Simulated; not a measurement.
## Sn–S: is SnS on the hull?

These are results of DFT PBE, scalar-relativistic, plane waves, PAW, not measurements. Settings: cutoff 420 eV, Γ-centred meshes spaced at most about 0.3 Å⁻¹ (2π included), Gaussian smearing. No spin polarisation.

Energies over the elements count from the elements' standard structures at the same level, with no fitted energy shifts. The references include grey tin.

All energies are static (0 K, no zero-point motion). Weakly bound directions are ill-defined at this level, which has no dispersion term (SnS Pnma, Sn2S3 Pnma, SnS2 P-3m1). The reference form of S is held partly by dispersion forces, which this level lacks.

The table holds the lowest structure computed at each composition within 0.1 eV/atom of the hull, and the phase in question; other known phases may be missing.

```tsv
phase	form	source	x(S)	ΔE_f (eV/atom)
Sn	element	-	0.0000	0.000
SnS	GeS type, Pnma	COD	0.5000	?
Sn2S3	Pnma	Materials Project, matches COD	0.6000	-0.410
SnS2	cadmium iodide type, P-3m1	COD	0.6667	-0.385
S	element	-	1.0000	-0.001
```

The lowest database cell of S (-0.001) lies slightly below the reference, hence the non-zero entry.

Question: Below what formation energy would SnS be stable against the other rows?

Answer: The lowest mixture at x = 0.5000 joins Sn (x = 0.0000) and Sn2S3 (x = 0.6000). The lever rule gives a share t = (0.5000 − 0.0000)/(0.6000 − 0.0000) = 0.833 of the atoms in Sn2S3, so the tie line stands at 0.000 + 0.833 × (-0.410 − (0.000)) = -0.342 eV/atom.

Question: Does it get there?

Answer: The cell (GeS type, Pnma; a = 11.446 Å, b = 4.023 Å, c = 4.454 Å) has -0.457 eV/atom, 115 meV/atom below the line. So it is stable against the phases computed.

SnS lies far enough below the Sn–Sn2S3 line, by 115 meV/atom, that its stability against decomposition into these phases doesn't hinge on small energy differences. Adding it to the hull changes the position of Sn2S3, however, which now falls marginally above the line joining SnS and SnS2. Since Sn2S3 is a known compound, this slight preference for disproportionation shouldn't be read as real instability; it probably reflects incomplete error cancellation between Sn(II) and Sn(IV) environments, or the missing interlayer attraction.

The strong binding of SnS fits the chemistry of divalent tin. Sulfur takes up the Sn 5p electrons, while the 5s pair stays largely on tin and, through mixing with S 3p and Sn 5p states, favours the distorted GeS-type structure. Going on to SnS2 still releases energy per tin atom, but much less than the first step, as expected when the more tightly bound 5s electrons must also take part in bonding. Sn2S3 combines both oxidation states, which explains why its energy lies so close to that of a mixture of SnS and SnS2.
